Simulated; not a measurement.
Input for the program (plane-wave DFT, PAW):

```yaml
crystal:
  lattice:
    - [5.7102790045, 0.0, 0.0]
    - [0.0, 5.7102790045, 0.0]
    - [0.0, 0.0, 24.8592655098]
  atoms:
    - { symbol: Ti, position: [0.25, 0.25, 0.3218115997] }
    - { symbol: Ti, position: [0.25, 0.75, 0.3218115997] }
    - { symbol: Ti, position: [0.75, 0.25, 0.3218115997] }
    - { symbol: Ti, position: [0.75, 0.75, 0.3218115997] }
    - { symbol: Ti, position: [0.5, 0.5, 0.403024317] }
    - { symbol: Ti, position: [0.5, 0.0, 0.403024317] }
    - { symbol: Ti, position: [0.0, 0.5, 0.403024317] }
    - { symbol: Ti, position: [0.0, 0.0, 0.403024317] }
    - { symbol: Ti, position: [0.75, 0.75, 0.4884304236] }
    - { symbol: Ti, position: [0.75, 0.25, 0.4884304236] }
    - { symbol: Ti, position: [0.25, 0.75, 0.4884304236] }
    - { symbol: Ti, position: [0.25, 0.25, 0.4884304236] }
    - { symbol: Ti, position: [0.0, 0.0, 0.5652390152] }
    - { symbol: Ti, position: [0.0, 0.5, 0.5652390152] }
    - { symbol: Ti, position: [0.5, 0.0, 0.5652390152] }
    - { symbol: Ti, position: [0.5, 0.5, 0.5652390152] }
    - { symbol: Br, position: [0.75, 0.75, 0.6995953581] }
    - { symbol: Br, position: [0.4208718584, 0.5350082502, 0.7318811068] }
basis:
  ecutwfc: 420
kpoints:
  mp_grid: { grid: [4, 4, 1] }
hamiltonian:
  xc: pbe
  dispersion: d3bj
scf:
  occupations: { method: gaussian, width: 0.1 }
output:
  forces: true
  eigenvalues: true
  write_density: true
  write_potential: true
  elf: true
  volumetric_format: npy
relax:
  adjacent_minimum: "off"
  f_tol: 0.04
  max_steps: 100
  constraints: [{ sites: [0, 1, 2, 3, 4, 5, 6, 7] }]
efield:
  axis: 3
  dipole_correction: true
  ramp_width: 0.04
```

Run as
```bash
dft run input.yaml --threads 4 --pin off --max-ram 10240MiB --backend cpu --events-out ev --progress --plain --runs-dir out
```

Level of theory: DFT PBE+D3(BJ), scalar-relativistic, plane waves, PAW.

From the run's log, abridged (iterations and final results):

```
SCF iter   1: F=—  HF=-45561.450547 eV  |F-HF|=—  |Δ(HF+E_count)|=         —  Δρ=1.05e-2  dr2=7.46e0  ethr=1.77e-3  p=-0.228 e·Å  D=-5.10e-2 V/Å  ΔV_dip=1.27 eV  dr2_dipole=1.58e0  V_vac-E_F(+/−)=5.09/3.83 eV  ⟨swp⟩=9.0  Hψ=5888  notcnv=0
efield: sawtooth ramp at fractional position 0.0068 (placed from the atoms, in the widest stretch of the axis that holds none; the zero of the levels goes with the place), width 0.0400; the density the first Hamiltonian is built on has a dipole p = -0.228 e·Å; the dipole correction subtracts the counter field D = -5.10e-2 V/Å, which shifts the + side's vacuum level by +1.27 eV against the − side's; the planar-averaged density in the ramp window peaks in size at 1.3e-4 e/Å³
SCF iter   2: F=—  HF=-45561.317130 eV  |F-HF|=—  |Δ(HF+E_count)|=   1.33e-1  Δρ=4.12e-3  dr2=2.11e0  ethr=1.77e-3  p=-0.291 e·Å  D=-6.50e-2 V/Å  ΔV_dip=1.62 eV  dr2_dipole=1.52e0  V_vac-E_F(+/−)=5.64/4.02 eV  ⟨swp⟩=1.7  Hψ=1455  notcnv=0  defer=5
SCF iter   3: F=—  HF=-45561.290546 eV  |F-HF|=—  |Δ(HF+E_count)|=   2.66e-2  Δρ=1.62e-3  dr2=2.67e-1  ethr=1.03e-3  p=-0.259 e·Å  D=-5.79e-2 V/Å  ΔV_dip=1.44 eV  dr2_dipole=2.07e-1  V_vac-E_F(+/−)=5.49/4.05 eV  ⟨swp⟩=1.1  Hψ=1201  notcnv=0  defer=19
SCF iter   4: F=—  HF=-45561.284706 eV  |F-HF|=—  |Δ(HF+E_count)|=   5.84e-3  Δρ=4.62e-4  dr2=9.42e-3  ethr=1.29e-4  p=-0.243 e·Å  D=-5.42e-2 V/Å  ΔV_dip=1.35 eV  dr2_dipole=7.14e-4  V_vac-E_F(+/−)=5.43/4.09 eV  ⟨swp⟩=2.0  Hψ=1626  notcnv=0  defer=15
SCF iter   5: F=—  HF=-45561.284002 eV  |F-HF|=—  |Δ(HF+E_count)|=   7.05e-4  Δρ=2.22e-4  dr2=2.23e-3  ethr=4.57e-6  p=-0.241 e·Å  D=-5.38e-2 V/Å  ΔV_dip=1.34 eV  dr2_dipole=7.50e-4  V_vac-E_F(+/−)=5.45/4.11 eV  ⟨swp⟩=2.0  Hψ=1709  notcnv=0  defer=5
SCF iter   6: F=—  HF=-45561.283997 eV  |F-HF|=—  |Δ(HF+E_count)|=   4.47e-6  Δρ=1.15e-4  dr2=2.89e-4  ethr=1.08e-6  p=-0.240 e·Å  D=-5.35e-2 V/Å  ΔV_dip=1.33 eV  dr2_dipole=1.92e-5  V_vac-E_F(+/−)=5.45/4.12 eV  ⟨swp⟩=2.0  Hψ=1417  notcnv=0  defer=5
SCF iter   7: F=—  HF=-45561.284023 eV  |F-HF|=—  |Δ(HF+E_count)|=   2.62e-5  Δρ=6.32e-5  dr2=1.30e-4  ethr=1.40e-7  p=-0.239 e·Å  D=-5.34e-2 V/Å  ΔV_dip=1.33 eV  dr2_dipole=4.54e-7  V_vac-E_F(+/−)=5.46/4.13 eV  ⟨swp⟩=3.0  Hψ=1856  notcnv=0  defer=5
SCF iter   8: F=-45561.283992 eV  HF=-45561.284022 eV  |F-HF|=3.01e-5  |Δ(HF+E_count)|=   1.52e-6  Δρ=3.46e-5  dr2=3.13e-5  ethr=1.94e-8  p=-0.238 e·Å  D=-5.32e-2 V/Å  ΔV_dip=1.32 eV  dr2_dipole=4.60e-6  V_vac-E_F(+/−)=5.46/4.13 eV  ⟨swp⟩=23.4  Hψ=12951  notcnv=0
SCF 1 converged in 8 iterations: F = -45561.283992 eV  dr2 = 3.13e-5
relax step   1: F+E_penalty+E_count = -45561.28399177 eV  Δ(F+E_penalty+E_count) = +0.000e0 eV  max|allowed force component| = 1.286e0 eV/Å  Δτ_max = 0.0000 Å  (8 SCF iters, dr2 threshold 4.00e-5 eV, accepted)
Initial density: handed on by an earlier stage of this run
Initial wavefunctions: those handed on with the density
SCF iter   1: F=—  HF=-45562.000318 eV  |F-HF|=—  |Δ(HF+E_count)|=         —  Δρ=1.08e-2  dr2=1.00e1  ethr=3.10e-3  p=-0.238 e·Å  D=-5.32e-2 V/Å  ΔV_dip=1.32 eV  dr2_dipole=5.11e0  V_vac-E_F(+/−)=5.47/4.15 eV  ⟨swp⟩=4.0  Hψ=2651  notcnv=0  defer=44
efield: sawtooth ramp at fractional position 0.0068 (handed on by an earlier solve), width 0.0400; the density the first Hamiltonian is built on has a dipole p = -0.238 e·Å; the dipole correction subtracts the counter field D = -5.32e-2 V/Å, which shifts the + side's vacuum level by +1.32 eV against the − side's; the planar-averaged density in the ramp window peaks in size at 7.3e-6 e/Å³
SCF iter   2: F=—  HF=-45562.527123 eV  |F-HF|=—  |Δ(HF+E_count)|=   5.27e-1  Δρ=1.23e-2  dr2=1.76e1  ethr=3.10e-3  p=-0.498 e·Å  D=-1.11e-1 V/Å  ΔV_dip=2.76 eV  dr2_dipole=1.17e1  V_vac-E_F(+/−)=6.87/4.11 eV  ⟨swp⟩=2.3  Hψ=1912  notcnv=0  defer=45
SCF iter   3: F=—  HF=-45561.805608 eV  |F-HF|=—  |Δ(HF+E_count)|=   7.22e-1  Δρ=7.15e-3  dr2=4.59e0  ethr=3.10e-3  p=-0.359 e·Å  D=-8.02e-2 V/Å  ΔV_dip=1.99 eV  dr2_dipole=3.00e0  V_vac-E_F(+/−)=6.12/4.13 eV  ⟨swp⟩=2.0  Hψ=1558  notcnv=0  defer=30
SCF iter   4: F=—  HF=-45561.685320 eV  |F-HF|=—  |Δ(HF+E_count)|=   1.20e-1  Δρ=1.59e-3  dr2=2.26e-1  ethr=2.23e-3  p=-0.305 e·Å  D=-6.82e-2 V/Å  ΔV_dip=1.69 eV  dr2_dipole=1.23e-1  V_vac-E_F(+/−)=5.84/4.15 eV  ⟨swp⟩=1.7  Hψ=1325  notcnv=0  defer=36
SCF iter   5: F=—  HF=-45561.677134 eV  |F-HF|=—  |Δ(HF+E_count)|=   8.19e-3  Δρ=1.83e-3  dr2=2.36e-1  ethr=1.10e-4  p=-0.322 e·Å  D=-7.19e-2 V/Å  ΔV_dip=1.79 eV  dr2_dipole=1.43e-1  V_vac-E_F(+/−)=5.93/4.14 eV  ⟨swp⟩=2.0  Hψ=1744  notcnv=0  defer=41
SCF iter   6: F=—  HF=-45561.673052 eV  |F-HF|=—  |Δ(HF+E_count)|=   4.08e-3  Δρ=5.24e-4  dr2=1.82e-2  ethr=1.10e-4  p=-0.317 e·Å  D=-7.07e-2 V/Å  ΔV_dip=1.76 eV  dr2_dipole=1.05e-2  V_vac-E_F(+/−)=5.90/4.14 eV  ⟨swp⟩=1.3  Hψ=1229  notcnv=0  defer=41
SCF iter   7: F=—  HF=-45561.671952 eV  |F-HF|=—  |Δ(HF+E_count)|=   1.10e-3  Δρ=3.39e-4  dr2=9.60e-3  ethr=8.85e-6  p=-0.320 e·Å  D=-7.14e-2 V/Å  ΔV_dip=1.78 eV  dr2_dipole=5.84e-3  V_vac-E_F(+/−)=5.92/4.14 eV  ⟨swp⟩=2.0  Hψ=1568  notcnv=0  defer=41
SCF iter   8: F=—  HF=-45561.671912 eV  |F-HF|=—  |Δ(HF+E_count)|=   4.00e-5  Δρ=2.86e-4  dr2=6.66e-3  ethr=4.66e-6  p=-0.321 e·Å  D=-7.16e-2 V/Å  ΔV_dip=1.78 eV  dr2_dipole=4.18e-3  V_vac-E_F(+/−)=5.92/4.14 eV  ⟨swp⟩=1.6  Hψ=1339  notcnv=0  defer=41
SCF iter   9: F=—  HF=-45561.671852 eV  |F-HF|=—  |Δ(HF+E_count)|=   6.00e-5  Δρ=2.20e-4  dr2=4.85e-3  ethr=3.23e-6  p=-0.321 e·Å  D=-7.16e-2 V/Å  ΔV_dip=1.78 eV  dr2_dipole=3.19e-3  V_vac-E_F(+/−)=5.92/4.14 eV  ⟨swp⟩=1.8  Hψ=1333  notcnv=0  defer=41
SCF iter  10: F=—  HF=-45561.671771 eV  |F-HF|=—  |Δ(HF+E_count)|=   8.07e-5  Δρ=3.57e-5  dr2=1.14e-4  ethr=2.36e-6  p=-0.320 e·Å  D=-7.15e-2 V/Å  ΔV_dip=1.78 eV  dr2_dipole=5.58e-5  V_vac-E_F(+/−)=5.92/4.14 eV  ⟨swp⟩=1.7  Hψ=1354  notcnv=0  defer=41
SCF iter  11: F=—  HF=-45561.671765 eV  |F-HF|=—  |Δ(HF+E_count)|=   6.04e-6  Δρ=5.51e-5  dr2=2.37e-4  ethr=5.54e-8  p=-0.320 e·Å  D=-7.15e-2 V/Å  ΔV_dip=1.78 eV  dr2_dipole=1.46e-4  V_vac-E_F(+/−)=5.92/4.14 eV  ⟨swp⟩=2.6  Hψ=1743  notcnv=0  defer=40
SCF iter  12: F=-45561.671758 eV  HF=-45561.671761 eV  |F-HF|=2.61e-6  |Δ(HF+E_count)|=   4.01e-6  Δρ=6.61e-6  dr2=2.03e-6  ethr=4.85e-8  p=-0.320 e·Å  D=-7.15e-2 V/Å  ΔV_dip=1.78 eV  dr2_dipole=8.49e-7  V_vac-E_F(+/−)=5.92/4.14 eV  ⟨swp⟩=24.9  Hψ=12198  notcnv=0
SCF 2 converged in 12 iterations: F = -45561.671758 eV  dr2 = 2.03e-6
  Residual-converged pass: ⟨swp⟩=1.1  Hψ=1281  notcnv=0  max |occ|·‖R‖ = 7.0e-9 eV (tolerance 1.0e-8 eV) dr2=2.03e-6  dr2_onsite=2.25e-8  max |Δocc| = 6.3e-11
relax step   2: F+E_penalty+E_count = -45561.67175825 eV  Δ(F+E_penalty+E_count) = -3.878e-1 eV  max|allowed force component| = 1.681e0 eV/Å  Δτ_max = 0.1945 Å  (12 SCF iters, dr2 threshold 1.00e-4 eV, accepted)
   ...
SCF iter   6: F=-45567.718364 eV  HF=-45567.718361 eV  |F-HF|=2.47e-6  |Δ(HF+E_count)|=   1.19e-5  Δρ=2.50e-5  dr2=1.72e-5  ethr=2.66e-8  p=0.033 e·Å  D=7.30e-3 V/Å  ΔV_dip=-0.18 eV  dr2_dipole=9.26e-7  V_vac-E_F(+/−)=3.92/4.11 eV  ⟨swp⟩=26.2  Hψ=14106  notcnv=0
SCF 20 converged in 6 iterations: F = -45567.718364 eV  dr2 = 1.72e-5
relax step  20: F+E_penalty+E_count = -45567.71836370 eV  Δ(F+E_penalty+E_count) = -6.408e-2 eV  max|allowed force component| = 1.215e-1 eV/Å  Δτ_max = 0.2000 Å  (6 SCF iters, dr2 threshold 5.47e-5 eV, accepted)
SCF iter   1: F=—  HF=-45567.740790 eV  |F-HF|=—  |Δ(HF+E_count)|=         —  Δρ=2.78e-3  dr2=3.46e-1  ethr=1.47e-3  p=0.033 e·Å  D=7.30e-3 V/Å  ΔV_dip=-0.18 eV  dr2_dipole=2.38e-2  V_vac-E_F(+/−)=3.93/4.11 eV  ⟨swp⟩=4.0  Hψ=2263  notcnv=0  defer=75
efield: sawtooth ramp at fractional position 0.0068 (handed on by an earlier solve), width 0.0400; the density the first Hamiltonian is built on has a dipole p = 0.033 e·Å; the dipole correction subtracts the counter field D = 7.30e-3 V/Å, which shifts the + side's vacuum level by -0.18 eV against the − side's; the planar-averaged density in the ramp window peaks in size at 6.2e-6 e/Å³
SCF iter   2: F=—  HF=-45567.730392 eV  |F-HF|=—  |Δ(HF+E_count)|=   1.04e-2  Δρ=1.30e-3  dr2=3.92e-2  ethr=1.68e-4  p=0.036 e·Å  D=8.12e-3 V/Å  ΔV_dip=-0.20 eV  dr2_dipole=1.40e-3  V_vac-E_F(+/−)=3.90/4.10 eV  ⟨swp⟩=2.2  Hψ=1723  notcnv=0  defer=65
SCF iter   3: F=—  HF=-45567.727976 eV  |F-HF|=—  |Δ(HF+E_count)|=   2.42e-3  Δρ=3.77e-4  dr2=3.08e-3  ethr=1.90e-5  p=0.035 e·Å  D=7.74e-3 V/Å  ΔV_dip=-0.19 eV  dr2_dipole=1.42e-4  V_vac-E_F(+/−)=3.91/4.10 eV  ⟨swp⟩=2.1  Hψ=1629  notcnv=0  defer=65
SCF iter   4: F=—  HF=-45567.727821 eV  |F-HF|=—  |Δ(HF+E_count)|=   1.55e-4  Δρ=1.11e-4  dr2=2.32e-4  ethr=1.49e-6  p=0.032 e·Å  D=7.17e-3 V/Å  ΔV_dip=-0.18 eV  dr2_dipole=2.09e-7  V_vac-E_F(+/−)=3.92/4.10 eV  ⟨swp⟩=2.9  Hψ=1664  notcnv=0  defer=65
SCF iter   5: F=—  HF=-45567.727167 eV  |F-HF|=—  |Δ(HF+E_count)|=   6.54e-4  Δρ=4.90e-5  dr2=6.44e-5  ethr=1.12e-7  p=0.033 e·Å  D=7.40e-3 V/Å  ΔV_dip=-0.18 eV  dr2_dipole=4.03e-7  V_vac-E_F(+/−)=3.91/4.10 eV  ⟨swp⟩=3.0  Hψ=1753  notcnv=0  defer=65
SCF iter   6: F=—  HF=-45567.727167 eV  |F-HF|=—  |Δ(HF+E_count)|=   3.27e-7  Δρ=1.75e-5  dr2=1.55e-5  ethr=3.13e-8  p=0.032 e·Å  D=7.19e-3 V/Å  ΔV_dip=-0.18 eV  dr2_dipole=2.04e-6  V_vac-E_F(+/−)=3.92/4.10 eV  ⟨swp⟩=2.3  Hψ=1552  notcnv=0  defer=65
SCF iter   7: F=—  HF=-45567.727171 eV  |F-HF|=—  |Δ(HF+E_count)|=   4.02e-6  Δρ=1.11e-5  dr2=3.96e-6  ethr=7.53e-9  p=0.032 e·Å  D=7.19e-3 V/Å  ΔV_dip=-0.18 eV  dr2_dipole=8.36e-8  V_vac-E_F(+/−)=3.92/4.09 eV  ⟨swp⟩=2.1  Hψ=1575  notcnv=0  defer=65
SCF iter   8: F=-45567.727173 eV  HF=-45567.727172 eV  |F-HF|=3.22e-7  |Δ(HF+E_count)|=   1.28e-6  Δρ=4.96e-6  dr2=6.66e-7  ethr=9.23e-10  p=0.032 e·Å  D=7.11e-3 V/Å  ΔV_dip=-0.18 eV  dr2_dipole=1.08e-7  V_vac-E_F(+/−)=3.92/4.09 eV  ⟨swp⟩=23.4  Hψ=12721  notcnv=0
SCF 21 converged in 8 iterations: F = -45567.727173 eV  dr2 = 6.66e-7
relax step  21: F+E_penalty+E_count = -45567.72717273 eV  Δ(F+E_penalty+E_count) = -8.809e-3 eV  max|allowed force component| = 1.457e-2 eV/Å  Δτ_max = 0.1052 Å  (8 SCF iters, dr2 threshold 1.90e-6 eV, accepted)
SCF iter   1: F=—  HF=-45567.727568 eV  |F-HF|=—  |Δ(HF+E_count)|=         —  Δρ=5.00e-6  dr2=6.58e-7  ethr=3.20e-10  p=0.032 e·Å  D=7.11e-3 V/Å  ΔV_dip=-0.18 eV  dr2_dipole=1.02e-7  V_vac-E_F(+/−)=3.92/4.09 eV  ⟨swp⟩=1.0  Hψ=2940  notcnv=0
efield: sawtooth ramp at fractional position 0.0068 (handed on by an earlier solve), width 0.0400; the density the first Hamiltonian is built on has a dipole p = 0.032 e·Å; the dipole correction subtracts the counter field D = 7.11e-3 V/Å, which shifts the + side's vacuum level by -0.18 eV against the − side's; the planar-averaged density in the ramp window peaks in size at 6.3e-6 e/Å³
SCF iter   2: F=—  HF=-45567.727173 eV  |F-HF|=—  |Δ(HF+E_count)|=   3.95e-4  Δρ=3.91e-6  dr2=3.84e-7  ethr=3.19e-10  p=0.032 e·Å  D=7.11e-3 V/Å  ΔV_dip=-0.18 eV  dr2_dipole=3.32e-8  V_vac-E_F(+/−)=3.92/4.09 eV  ⟨swp⟩=2.6  Hψ=1830  notcnv=0
SCF iter   3: F=—  HF=-45567.727173 eV  |F-HF|=—  |Δ(HF+E_count)|=   8.02e-8  Δρ=2.70e-6  dr2=2.69e-7  ethr=1.87e-10  p=0.032 e·Å  D=7.08e-3 V/Å  ΔV_dip=-0.18 eV  dr2_dipole=1.93e-8  V_vac-E_F(+/−)=3.92/4.09 eV  ⟨swp⟩=2.3  Hψ=1560  notcnv=0
SCF iter   4: F=-45567.727173 eV  HF=-45567.727173 eV  |F-HF|=1.51e-8  |Δ(HF+E_count)|=   8.09e-8  Δρ=1.71e-6  dr2=8.77e-8  ethr=4.85e-11  p=0.032 e·Å  D=7.07e-3 V/Å  ΔV_dip=-0.18 eV  dr2_dipole=1.26e-9  V_vac-E_F(+/−)=3.92/4.09 eV  ⟨swp⟩=9.8  Hψ=8402  notcnv=0
SCF 22 converged in 4 iterations: F = -45567.727173 eV  dr2 = 8.77e-8
relax step  22: F+E_penalty+E_count = -45567.72717321 eV  Δ(F+E_penalty+E_count) = -4.749e-7 eV  max|allowed force component| = 1.447e-2 eV/Å  Δτ_max = 0.0000 Å  (4 SCF iters, accepted)
WARN: The output density's exchange-correlation potential varies sharply where the density is thin. Do not read a vacuum level from v_tot or v_xc, or from such a field of the output density. On a cell that repeats whose density bears no net charge and no dipole along the vacuum's axis use v_es (v_loc + v_h of the components); under efield.dipole_correction with no amplitude use v_es + v_field, which holds any external_charges[].barrier, or the levels of the report's work_function block, which leave it out; under a non-zero efield.amplitude the vacuum is tilted and has no level; on a cell that repeats and bears such a dipole with no correction it is tilted too, and efield.dipole_correction wi ...
SCF converged after 4 iterations
Free energy (F): -45567.727173 eV
Harris-Foulkes:  -45567.727173 eV  (|F-HF|=1.51e-8)
Internal energy: -45567.568724 eV  (E = F + TS)
E sigma→0 (E₀):  -45567.647949 eV
Entropy (-TS):   -0.158449 eV (-8.803 meV/atom)
Fermi energy:    2.701530 eV
Dipole field:    D = 0.007098 V/Å  (p = 0.031795 e·Å, saw-weighted, corrected)
Work function:   Φ+ = 3.9163 eV   Φ− = 4.0927 eV
Levels:          The Fermi level and band energies are counted from a zero that moves with the ramp; work functions are not
--- Per-component energies (eV) ---
  E_band       = -4625.877816
  E_kinetic    = 4627.971044
  E_local      = -217279.901413  (includes V_loc(G=0)·N_el)
  E_nonlocal   = 278.834337
  E_hartree    = 106331.240962
  E_xc         = -2084.316687
  E_vxc        = -2152.654604  (∫ρ·V_xc dr)
  E_paw        = -21259.595289  (= ΣΔE_a)
  E_vpaw       = -2765.077498  (= ΣTr[D̂ρ^β])
  E_aug_tail   = 0.001866  (compensation charges beyond the density's cutoff)
  E_efield     = 0.000113  (sawtooth field / dipole correction)
  E_vefield    = 2.514536  (∫n·V_field dr)
  E_ewald      = 83826.220892
  E_disp       = -8.024548  (pairwise vdW)
  E_smearing   = -0.158449  (= −TS)
--- Forces (eV/Å), atoms counted from 1 ---
  atom   1  Ti    -0.00031467    -0.00068832     0.53292632
  atom   2  Ti    -0.00025101    -0.00011454     0.49643966
  atom   3  Ti    -0.00020344    -0.00060996     0.49662185
  atom   4  Ti    -0.00022211    -0.00020094     0.53350172
  atom   5  Ti    -0.00485014    -0.00691163    -0.52065153
  atom   6  Ti    -0.00369280    -0.00638063    -0.51801644
  atom   7  Ti    -0.00401700    -0.00621902    -0.52089971
  atom   8  Ti    -0.00488386    -0.00676711    -0.51826831
  atom   9  Ti     0.00432446     0.00648463    -0.00720410
  atom  10  Ti     0.00597867     0.00712461     0.01447096
  atom  11  Ti     0.00430723     0.00579578     0.01332450
  atom  12  Ti     0.00218029     0.00802856    -0.01016807
  atom  13  Ti     0.00429934     0.00292517     0.00836466
  atom  14  Ti    -0.00511810    -0.00030214    -0.00749132
  atom  15  Ti    -0.00043739    -0.00355307     0.01332695
  atom  16  Ti     0.00493181     0.00084448    -0.00532916
  atom  17  Br    -0.00118196     0.00297229     0.00197963
  atom  18  Br    -0.00082954    -0.00238974    -0.00310664
--- Band table (eV; the first three rows and the last of 10) ---
  k-point 0: bands = ["-54.1428", "-54.0836", "-54.0834", "-54.0649", "-54.0339", "-54.0088", "-54.0015", "-53.9560", "-53.8073", "-53.7353", "-53.7353", "-53.7146", "-53.7063", "-53.6937", "-53.6854", "-53.6493", "-30.6670", "-30.5909", "-30.5759", "-30.5672", "-30.5672", "-30.5652", "-30.5651", "-30.5168", "-30.5168", "-30.4971", "-30.4916", "-30.4892", "-30.4737", "-30.4737", "-30.3999", "-30.3233", "-30.2355", "-30.2355", "-30.1937", "-30.1921", "-30.1920", "-30.1866", "-30.1595", "-30.1595", "-30.1468", "-30.1101", "-30.0781", "-30.0781", "-30.0701", "-30.0527", "-30.0527", "-30.0210", "-30.0210", "-29.9584", "-29.9208", "-29.8865", "-29.8865", "-29.8639", "-29.8621", "-29.8621", "-29.8 ...
  k-point 1: bands = ["-54.1342", "-54.0922", "-54.0763", "-54.0562", "-54.0412", "-54.0147", "-53.9972", "-53.9632", "-53.7981", "-53.7485", "-53.7281", "-53.7113", "-53.7030", "-53.6928", "-53.6891", "-53.6566", "-30.6357", "-30.5682", "-30.5625", "-30.5538", "-30.5472", "-30.5428", "-30.5160", "-30.5067", "-30.4843", "-30.4785", "-30.4735", "-30.4716", "-30.4638", "-30.4366", "-30.4164", "-30.3368", "-30.2475", "-30.2252", "-30.2152", "-30.2051", "-30.2002", "-30.1825", "-30.1719", "-30.1619", "-30.1507", "-30.1496", "-30.0932", "-30.0728", "-30.0699", "-30.0667", "-30.0405", "-30.0295", "-30.0292", "-29.9409", "-29.9357", "-29.9081", "-29.9020", "-29.8933", "-29.8668", "-29.8555", "-29.8 ...
  k-point 2: bands = ["-54.1138", "-54.1128", "-54.0593", "-54.0582", "-54.0354", "-54.0353", "-53.9805", "-53.9804", "-53.7749", "-53.7748", "-53.7105", "-53.7103", "-53.7047", "-53.7047", "-53.6739", "-53.6737", "-30.5922", "-30.5914", "-30.5425", "-30.5420", "-30.4994", "-30.4991", "-30.4860", "-30.4859", "-30.4694", "-30.4693", "-30.4392", "-30.4392", "-30.4073", "-30.4066", "-30.3488", "-30.3479", "-30.3237", "-30.3236", "-30.2664", "-30.2664", "-30.1802", "-30.1801", "-30.1551", "-30.1550", "-30.1248", "-30.1240", "-30.1056", "-30.1054", "-30.0597", "-30.0592", "-30.0498", "-30.0498", "-29.9698", "-29.9696", "-29.9434", "-29.9426", "-29.9100", "-29.9097", "-29.8853", "-29.8852", "-29.8 ...
  k-point 9: bands = ["-54.0868", "-54.0866", "-54.0858", "-54.0853", "-54.0117", "-54.0115", "-54.0044", "-54.0043", "-53.7447", "-53.7447", "-53.7442", "-53.7441", "-53.6934", "-53.6933", "-53.6820", "-53.6817", "-30.5081", "-30.5078", "-30.5017", "-30.5016", "-30.4326", "-30.4324", "-30.4266", "-30.4265", "-30.4158", "-30.4153", "-30.3984", "-30.3982", "-30.3461", "-30.3459", "-30.3304", "-30.3300", "-30.2928", "-30.2928", "-30.2910", "-30.2910", "-30.2794", "-30.2793", "-30.2743", "-30.2743", "-30.1356", "-30.1354", "-30.1343", "-30.1343", "-30.0541", "-30.0540", "-30.0492", "-30.0491", "-29.9925", "-29.9924", "-29.9907", "-29.9906", "-29.9074", "-29.9073", "-29.8950", "-29.8950", "-29.8 ...
--- Relaxed structure (22 steps of the walk, 22 accepted, 0 SCFs on fresh bases) ---
  F+E_penalty+E_count = -45567.72717321 eV   max|allowed force component| = 1.447e-2 eV/Å
  atoms:
    - { symbol: Ti, position: [0.25, 0.25, 0.3218115997] }
    - { symbol: Ti, position: [0.25, 0.74999999, 0.3218115997] }
    - { symbol: Ti, position: [0.74999999, 0.25, 0.3218115997] }
    - { symbol: Ti, position: [0.74999999, 0.74999999, 0.3218115997] }
    - { symbol: Ti, position: [0.5, 0.5, 0.40302431] }
    - { symbol: Ti, position: [0.5, 0.0, 0.40302431] }
    - { symbol: Ti, position: [0.0, 0.5, 0.40302431] }
    - { symbol: Ti, position: [0.0, 0.0, 0.40302431] }
    - { symbol: Ti, position: [0.74953985, 0.74927340, 0.48545711] }
    - { symbol: Ti, position: [0.74953075, 0.24936904, 0.48683707] }
    - { symbol: Ti, position: [0.24951831, 0.74924399, 0.48684296] }
    - { symbol: Ti, position: [0.24958263, 0.24932542, 0.48547853] }
    - { symbol: Ti, position: [-0.00061706, -0.00080954, 0.56575455] }
    - { symbol: Ti, position: [-0.00023029, 0.49918892, 0.56583134] }
    - { symbol: Ti, position: [0.49940821, -0.00043232, 0.56573225] }
    - { symbol: Ti, position: [0.49959550, 0.49948376, 0.56582176] }
    - { symbol: Br, position: [0.74958889, 0.74925114, 0.64249825] }
    - { symbol: Br, position: [0.24961720, 0.24933421, 0.64255704] }
```

The relaxation met its thresholds.

It took 12 min on 4 threads of Arm Neoverse V2 (shared host), peak memory 2.5 GiB.